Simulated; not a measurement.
The following input was run with an electronic-structure code.

```yaml
crystal:
  lattice:
    - [3.981955814, 0.0, 0.0]
    - [0.0, 2.8969792973, 2.9154262508]
    - [0.0, -2.8969792973, 2.9154262508]
  atoms:
    - { symbol: K, position: [0.5, 0.4904833146, 0.4904833146] }
    - { symbol: Nb, position: [0.0, 0.0062031301, 0.0062031301] }
    - { symbol: O, position: [0.5, 0.9634591, 0.9634591] }
    - { symbol: O, position: [0.0, 0.9719257196, 0.4599287357] }
    - { symbol: O, position: [0.0, 0.4599287357, 0.9719257196] }
basis:
  ecutwfc: 420
kpoints:
  mp_grid: { grid: [8, 8, 8] }
hamiltonian:
  xc: pbe
scf:
  occupations: { method: gaussian, width: 0.02 }
output:
  forces: false
  stress: false
  eigenvalues: true
  eigenstates:
    kpoints:
      - [-0.5, 0.494792, -0.5]
      - [-0.487325041, 0.494792, -0.5]
      - [-0.512674959, 0.494792, -0.5]
      - [-0.5, 0.504013372, -0.509221372]
      - [-0.5, 0.485570628, -0.490778628]
      - [-0.5, 0.50407209, -0.49071991]
      - [-0.5, 0.48551191, -0.50928009]
      - [-0.491037451, 0.501312494, -0.506520494]
      - [-0.508962549, 0.488271506, -0.493479506]
      - [-0.491037451, 0.501354015, -0.493437985]
      - [-0.508962549, 0.488229985, -0.506562015]
      - [-0.5, 0.507874509, -0.49995848]
      - [-0.5, 0.481709491, -0.50004152]
      - [-0.492682109, 0.505473824, -0.499966099]
      - [-0.507317891, 0.484110176, -0.500033901]
      - [0.0, 0.0, 0.0]
      - [0.012674959, 0.0, 0.0]
      - [-0.012674959, 0.0, 0.0]
      - [0.0, 0.009221372, -0.009221372]
      - [0.0, -0.009221372, 0.009221372]
      - [0.0, 0.00928009, 0.00928009]
      - [0.0, -0.00928009, -0.00928009]
      - [0.008962549, 0.006520494, -0.006520494]
      - [-0.008962549, -0.006520494, 0.006520494]
      - [0.008962549, 0.006562015, 0.006562015]
      - [-0.008962549, -0.006562015, -0.006562015]
      - [0.0, 0.013082509, 4.152e-05]
      - [0.0, -0.013082509, -4.152e-05]
      - [0.007317891, 0.010681824, 3.3901e-05]
      - [-0.007317891, -0.010681824, -3.3901e-05]
    e_range: [-3.736036, 3.736036]
magnetization:
  noncollinear: true
  spin_orbit: true
checkpoint:
  read: start.run
  write: ck
  compress: false
  write_wavefunctions: false
  write_every: 100000
```

It can be run as
```bash
dft run input.yaml --threads 1 --pin off --backend cpu --events-out ev --progress --plain --runs-dir out  # memory cap (--max-ram) not shown
```

All numbers below come from an electronic-structure code, DFT PBE, spin-orbit coupling, plane waves, PAW.

Part of what the program printed, abridged (iterations and final results):

```
SCF iter   1: F=—  HF=-7798.626849 eV  |F-HF|=—  |Δ(HF+E_count)|=         —  Δρ=1.35e-5  dr2=4.87e-8  dr2_m=0.00e0 (ungated) ethr=8.20e-8  |M|=0.00e0 ∫|m|=0.00e0 μB  |m|>n=0.0e0 m-floor=0.0e0 τ_xc=0.0e0  β_m=0.30  ⟨swp⟩=3.1  Hψ=39790  notcnv=0
spin=Noncollinear: Resta preconditioning applied to the charge; magnetization (m_x, m_y, m_z) channels mix plain (no charge-response kernel on spin).
SCF iter   2: F=-7798.626849 eV  HF=-7798.626849 eV  |F-HF|=4.21e-8  |Δ(HF+E_count)|=   1.22e-8  Δρ=9.44e-6  dr2=2.16e-8  dr2_m=0.00e0 (ungated) ethr=1.22e-10  |M|=0.00e0 ∫|m|=0.00e0 μB  |m|>n=0.0e0 m-floor=0.0e0 τ_xc=0.0e0  ⟨swp⟩=5.7  Hψ=13308  notcnv=0
SCF 1 converged in 2 iterations: F = -7798.626849 eV  dr2 = 2.16e-8
SCF converged after 2 iterations
Magnetization: |M| = 0.0000 μB, M = (+0.0000, +0.0000, +0.0000) μB
Absolute magnetization: 0.0000 μB (∫|m|)
  site 0: m = (+0.0000, +0.0000, +0.0000) μB, |m| = 0.0000 μB  (R = 1.14 Å)
  site 1: m = (+0.0000, +0.0000, +0.0000) μB, |m| = 0.0000 μB  (R = 0.77 Å)
  site 2: m = (+0.0000, +0.0000, +0.0000) μB, |m| = 0.0000 μB  (R = 0.83 Å)
  site 3: m = (+0.0000, +0.0000, +0.0000) μB, |m| = 0.0000 μB  (R = 0.77 Å)
  site 4: m = (+0.0000, +0.0000, +0.0000) μB, |m| = 0.0000 μB  (R = 0.77 Å)
Free energy (F): -7798.626849 eV
Harris-Foulkes:  -7798.626849 eV  (|F-HF|=4.21e-8)
Internal energy: -7798.626849 eV  (E = F + TS)
E sigma→0 (E₀):  -7798.626849 eV
Fermi energy:    8.836109 eV
--- Per-component energies (eV) ---
  E_band       = -246.244121
  E_kinetic    = 1173.319952
  E_local      = -2466.842184  (includes V_loc(G=0)·N_el)
  E_nonlocal   = 270.863434
  E_hartree    = 839.552758
  E_xc         = -533.176151
  E_vxc        = -661.604985  (∫ρ·V_xc dr)
  E_paw        = -4328.355660  (= ΣΔE_a)
  E_vpaw       = -241.091054  (= ΣTr[D̂ρ^β])
  E_aug_tail   = 0.007340  (compensation charges beyond the density's cutoff)
  E_ewald      = -2753.996339
  E_smearing   =  0.000000  (= −TS)
--- Band table (eV; the first three rows and the last of 105) ---
  k-point 0: bands = ["-46.9755", "-46.9755", "-24.5437", "-24.5437", "-22.4994", "-22.4994", "-22.4163", "-22.4163", "-19.6655", "-19.6655", "-9.2438", "-9.2438", "-8.7974", "-8.7974", "-8.7492", "-8.7492", "-3.3710", "-3.3710", "-3.1153", "-3.1153", "-3.1018", "-3.1018", "5.4329", "5.4329", "5.6091", "5.6091", "5.6517", "5.6517", "6.0298", "6.0298", "6.3081", "6.3081", "6.3907", "6.3907", "6.5155", "6.5155", "6.6750", "6.6750", "6.8527", "6.8527", "9.9542", "9.9542", "10.4262", "10.4262", "10.5140", "10.5140", "13.3572", "13.3572", "13.4259", "13.4259"]
  k-point 1: bands = ["-46.9753", "-46.9753", "-24.5477", "-24.5466", "-22.5086", "-22.5062", "-22.4187", "-22.4180", "-19.6627", "-19.6625", "-9.2206", "-9.2159", "-8.7864", "-8.7835", "-8.6945", "-8.6827", "-3.3640", "-3.3613", "-3.1084", "-3.1044", "-3.0946", "-3.0939", "5.0940", "5.0993", "5.4384", "5.4723", "5.5611", "5.5672", "5.9074", "5.9293", "6.1879", "6.1958", "6.4017", "6.4125", "6.4743", "6.4758", "6.6182", "6.6314", "6.8069", "6.8107", "10.0799", "10.0842", "10.5683", "10.5969", "10.6579", "10.6733", "13.4051", "13.4118", "13.8836", "13.8989"]
  k-point 2: bands = ["-46.9748", "-46.9748", "-24.5565", "-24.5549", "-22.5298", "-22.5264", "-22.4220", "-22.4211", "-19.6557", "-19.6553", "-9.1979", "-9.1925", "-8.7770", "-8.7758", "-8.4759", "-8.4629", "-3.3455", "-3.3417", "-3.0950", "-3.0931", "-3.0667", "-3.0641", "4.1602", "4.1725", "5.2358", "5.2686", "5.3462", "5.3528", "5.7797", "5.8212", "6.0220", "6.0307", "6.2465", "6.2588", "6.4016", "6.4083", "6.4346", "6.4448", "6.8012", "6.8075", "10.2061", "10.2100", "11.0952", "11.1352", "11.1912", "11.2034", "13.4097", "13.4222", "14.6281", "14.6389"]
  k-point 104: bands = ["-46.9706", "-46.9706", "-24.6183", "-24.6183", "-22.5975", "-22.5975", "-22.5447", "-22.5447", "-19.6237", "-19.6237", "-8.1390", "-8.1390", "-8.0079", "-8.0079", "-7.9194", "-7.9194", "-3.5576", "-3.5576", "-3.3218", "-3.3218", "-3.2946", "-3.2946", "2.8002", "2.8002", "2.9453", "2.9453", "3.4689", "3.4689", "3.9454", "3.9454", "4.0959", "4.0959", "4.1298", "4.1298", "7.5193", "7.5193", "7.6802", "7.6802", "7.7181", "7.7181", "12.7392", "12.7392", "12.8787", "12.8787", "13.1355", "13.1355", "16.1806", "16.1806", "16.4051", "16.4051"]
```

The calculation finished and met its thresholds.

The run starts from the saved density of an earlier one, so iterations and time are fewer than from atoms.

Timing: the run behind this (5 atoms in its input, 2 SCF iterations) took 1.8 min of wall time on one thread (processor not recorded). The program was a development build.
